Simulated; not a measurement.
Crystal: CuO.

```
CELL_PARAMETERS angstrom
0.00000 2.11656 2.11656
2.11656 0.00000 2.11656
2.11656 2.11656 0.00000
ATOMIC_POSITIONS crystal
Cu 0.02950 0.02810 0.90803
O 0.47050 0.47190 0.59197
```

The cell comes from a database or a generator and needn't be the stable form of this composition.

Program: an electronic-structure code. Alike in all runs: potentials or basis built-in PAW; no spin polarisation; cell as given; k mesh 11 × 11 × 11; smearing fermi-dirac 0.05 eV.

Problem. Order these runs on this cell by their pressure, lowest first.
A. level LDA; cutoff (eV) 420
B. level PBEsol; cutoff (eV) 420; points for each segment of the path 14
C. level r2SCAN; cutoff (eV) 500; points for each segment of the path 14
D. level LDA+U; U Cu d U = 5.3 eV; cutoff (eV) 420; points for each segment of the path 14; hubbard projectors ortho-atomic (the default); double counting fll (the default)
E. level BLYP; cutoff (eV) 420; points for each segment of the path 14

Solution. A (1.5 GPa), D (4.4 GPa), B (9.1 GPa), C (11.0 GPa), E (26.0 GPa).

Caveats: an odd number of electrons without spin polarisation forces a metal; a magnetic or distorted state may lie lower; the run has no spin polarisation; the PAW data sets come from PBE, with cores solved anew for the run's functional, which leaves a small shift of forces and pressure; the potentials were made for another functional, which shifts forces and pressure (some runs); so large a pressure means that the cell lies far from this level's equilibrium, or that cutoff or potentials fall short (some runs).

Not every run made on this cell is shown here.

Time and hardware: 5 timed runs behind this (inputs of 2 atoms) needed 19 to 29 s of wall time each (median 25 s), on 2 threads of Arm Neoverse V1 or Arm Neoverse V2. Among them: BLYP band structure, 19 s; PBEsol band structure, 19 s; LDA+U band structure, 25 s; r2SCAN band structure, 29 s. Each time covers all that its run computed. The hosts were shared with other jobs. The program was a development build.
